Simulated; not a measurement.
**MgPd: stationary points along a deformation path**

These are results of DFT PBEsol, scalar-relativistic, plane waves, PAW, not measurements. Settings: plane waves to 420 eV, k-mesh 16×16×16 (Γ-centred), Gaussian smearing 0.15 eV. No spin polarisation. Energies are free energies at this smearing, counted from the undisturbed cell; pressure is positive in compression.

The undisturbed cell (as given, not relaxed at this level; it stands at -1.7 GPa, and it needn't be the usual structure):

```xyz
2
Lattice="3.1600 0.0000 0.0000 0.0000 3.1600 0.0000 0.0000 0.0000 3.1600" Properties=species:S:1:pos:R:3 pbc="T T T"
Mg    0.0000    0.0000    0.0000
Pd    1.5800    1.5800    1.5800
```

At fixed volume and fractional coordinates, lengths along (0.000, 0.000, 1.000) are scaled against those across it; ρ is that ratio over its starting value. V = 15.777 Å³/atom. Δσ is the stress along the axis less the mean stress across it (compression positive).

| ρ | ΔE (meV/atom) | Δσ (GPa) | space group |
| --- | --- | --- | --- |
| 0.650 | 751.3 | 79.04 | P4/mmm |
| 0.707 | 395.9 | 51.06 | P4/mmm |
| 0.780 | 148.2 | 27.13 | P4/mmm |
| 0.850 | 39.0 | 12.31 | P4/mmm |
| 0.920 | 1.9 | 2.44 | P4/mmm |
| 0.960 | -0.3 | -0.12 | P4/mmm |
| 1.000 | 0.0 | 0.00 | Pm-3m |
| 1.050 | -0.7 | 0.22 | P4/mmm |
| 1.100 | -1.7 | 0.47 | P4/mmm |
| 1.200 | 2.8 | -2.79 | P4/mmm |
| 1.300 | 30.2 | -7.78 | P4/mmm |
| 1.414 | 90.7 | -14.45 | P4/mmm |
| 1.500 | 157.0 | -19.88 | P4/mmm |

Q: How does the stress give the slope of the energy, and where is the energy stationary?

A: Along the path d ln(length) is 2/3 d ln ρ on the axis and −1/3 d ln ρ across it, so dE/d ln ρ = −(2/3) V Δσ: the energy falls with ρ where Δσ is positive. Δσ vanishes or changes sign between ρ = 0.920 and 0.960, a minimum (near 0.96 by linear interpolation); at ρ = 1.000 (Pm-3m), a maximum at 0.0 meV/atom; between ρ = 1.100 and 1.200, a minimum (near 1.11 by linear interpolation). Pairs of stationary points between two samples would go unseen, and could change a minimum read from distant neighbours into a maximum. At ρ = 1.000 the cell is cubic, where symmetry alone makes the stress isotropic and the slope zero.

Q: Which shear constant sets the curvature at ρ = 1?

A: For a cubic crystal E/V = (2/3) C (ln ρ)² with C = C′ = (C11 − C12)/2, so Δσ = −2C ln ρ. The parabola of Δσ against ln ρ through ρ = 0.960, 1 and 1.050 gives C ≈ -1.8 GPa with the ions clamped, rough because the steps are large. It is the stress–strain coefficient at this cell's pressure of -1.7 GPa, not the zero-pressure constant.

Q: Integrate that slope from ρ = 1 to 1.200 by the trapezoid rule.

A: With V/N in Å³ and 1 eV/Å³ = 160.2 GPa the slopes at ρ = 1.000, 1.050, 1.100, 1.200 are 0, -15, -31, 183 meV/atom per unit of ln ρ. The steps add (-0.4) + (-1.1) + 6.6 = 5.2 meV/atom, against 2.8 from the energies; the trapezoid rule misses the curvature of the slope within each step.

Q: Is the start the lowest point of the path?

A: No: ρ = 1.100 lies 1.7 meV/atom lower, with no sampled rise above the start on the way. Volume and inner coordinates are held, so a relaxed structure there would lie lower still.

In a metal these slopes depend on the k mesh and the smearing.

Timing: 13 of the runs behind this (PBEsol single point; inputs of 2 atoms) took 5 to 13 s of wall time each (median 9.6 s), on one thread of Arm Neoverse V1. Launch command: `dft run input.yaml --threads 1 --pin off --max-ram 2560MiB --backend cpu --events-out ev --progress --plain --runs-dir out`. The hosts were shared with other jobs. The program was a development build.
